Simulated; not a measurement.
# Hf3Ge under changes of volume

One of the cells (20.337 Å³/atom); the others are scaled copies at fixed shape and fractional positions:

```
Hf Ge
1.0
    -2.09397    2.09397    4.63807
     2.09397   -2.09397    4.63807
     2.09397    2.09397   -4.63807
Hf Ge
3 1
Cartesian
  0.0000 0.0000 4.6381
  2.0940 0.0000 2.3190
  0.0000 2.0940 2.3190
  0.0000 0.0000 0.0000
```

The cell comes from a database or a generator and needn't be the stable form of this composition.

```yaml
Program: an electronic-structure code
Functional: LDA
Potentials_or_basis: built-in PAW
Cutoff: "420 eV (not typed: the program's choice for these potentials)"
k_mesh: 9 × 9 × 9
Occupations: fermi-dirac, width 0.05 eV
Spin: no spin polarisation
```

```tsv
volume (Å³/atom)	energy over the lowest point (meV/atom)	pressure (GPa)
19.116	0.00	-1.6
19.523	7.14	-4.1
19.930	?	?
20.337	38.97	-8.3
20.743	62.51	-10.2
21.150	90.45	-11.8
21.557	122.33	-13.3
```

**Question.** What does the run at 19.930 Å³/atom give?

**Answer.** Energy over the lowest point 20.33 meV/atom; pressure -6.3 GPa.

Worked out: A Birch-Murnaghan fit of order 3 (a polynomial in V^(-2/3)) to the other rows has its minimum at 18.89 Å³/atom, just outside them, with B0 = V·E''(V) = 132 GPa and B' = 4.1 at fixed shape and positions, which overstates the stiffness. It gives 20.33 meV/atom at 19.930 Å³/atom, against the run's 20.33, and -dE/dV = -6.3 GPa, against -6.3.

Energies are extrapolated to zero smearing.

Caveats: the PAW data sets come from PBE, with cores solved anew for the run's functional, which leaves a small shift of forces and pressure.

Run times: 7 timed runs behind this (LDA single point; inputs of 4 atoms) took 18 to 25 s of wall time each (median 19 s), on 2 threads of Arm Neoverse N1. Launch command: `dft run input.yaml --threads 2 --pin off --max-ram 5632MiB --backend cpu --events-out ev --progress --plain --runs-dir out`. The hosts were shared, and the program was a development build.
